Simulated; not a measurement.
Density of states of CoGe (C2/m, a = 11.718 Å, b = 3.759 Å, c = 4.928 Å, α = 90.00°, β = 99.29°, γ = 90.00°), in states per eV and primitive cell, averaged over bins of 0.4 eV. Computed with an electronic-structure code, DFT PBE, scalar-relativistic, plane waves, PAW.

Plane waves to 420 eV, a k mesh through Γ of 10×10×8 on the computed 8-atom cell and Gaussian smearing (0.10 eV); no spin polarisation.

The cell is relaxed at this level. The states (both spins) are summed by tetrahedra on a 15×15×12 mesh at the self-consistent density. Energies are bin centres; the table starts no lower than −8 eV and ends at 6 eV, or lower where the solved bands end.

It is a metal at this level.

```
E − E_F (eV) total Co 3d Ge 4p Ge 4s Co 4s
       -7.85   2.54   0.41   0.28   1.73   0.09
       -7.45   1.01   0.17   0.08   0.73   0.02
       -7.05   0.00   0.00   0.00   0.00   0.00
       -6.65   0.00   0.00   0.00   0.00   0.00
       -6.25   0.51   0.06   0.31   0.03   0.09
       -5.85   1.76   0.31   0.98   0.17   0.26
       -5.45   2.07   0.40   1.22   0.15   0.26
       -5.05   3.28   0.77   1.92   0.21   0.32
       -4.65   3.41   1.04   1.82   0.24   0.26
       -4.25   3.97   1.55   1.90   0.23   0.23
       -3.85   4.96   2.44   2.04   0.18   0.21
       -3.45   5.96   3.19   2.34   0.15   0.18
       -3.05   6.92   4.12   2.42   0.13   0.13
       -2.65   7.89   5.48   2.09   0.08   0.10
       -2.25  11.74   9.19   2.14   0.08   0.09
       -1.85  11.45   9.46   1.60   0.08   0.07
       -1.45   8.74   7.71   0.70   0.06   0.11
       -1.05  13.19  12.18   0.60   0.09   0.13
       -0.65  15.50  14.16   0.82   0.20   0.09
       -0.25   8.07   6.78   0.86   0.19   0.10
        0.15   3.76   2.69   0.78   0.13   0.06
        0.55   4.75   3.42   1.01   0.19   0.06
        0.95   3.54   2.18   1.00   0.23   0.06
        1.35   3.49   1.76   1.11   0.45   0.07
        1.75   3.35   1.42   1.21   0.53   0.10
        2.15   3.59   1.26   1.54   0.54   0.13
        2.55   3.42   1.00   1.62   0.50   0.15
        2.95   3.13   0.79   1.61   0.41   0.16
        3.35   2.53   0.54   1.39   0.29   0.15
        3.75   2.75   0.53   1.60   0.22   0.21
        4.15   3.32   0.55   2.02   0.19   0.28
        4.55   3.80   0.56   2.39   0.17   0.33
        4.95   3.65   0.46   2.31   0.14   0.36
        5.35   3.63   0.40   2.34   0.10   0.40
        5.75   2.84   0.30   1.57   0.07   0.47
```

The columns after the total are the main Löwdin projections on the occupied valence shells of the potentials; 2 others are left out. The rest of the total lies in those, in shells that are empty in the free atom, which aren't projected, and between the atoms.

A ferromagnetic start lost its moments in a first run, so spin was left out; other magnetic orders weren't tried.

Whether CoGe exists in this form wasn't checked.

Cost: 3 timed runs behind this (inputs of 2 to 8 atoms) took 1.4 s to 6 min of wall time each, on 1 to 2 threads of Arm Neoverse V1 (where recorded). Of these: PBE single point, 6 min on 2 threads. Launch command of the longest: `dft run input.yaml --threads 2 --pin off --max-ram 5120MiB --backend cpu --events-out ev --progress --plain --runs-dir out`. Some hosts were shared with other jobs. The program was a development build.
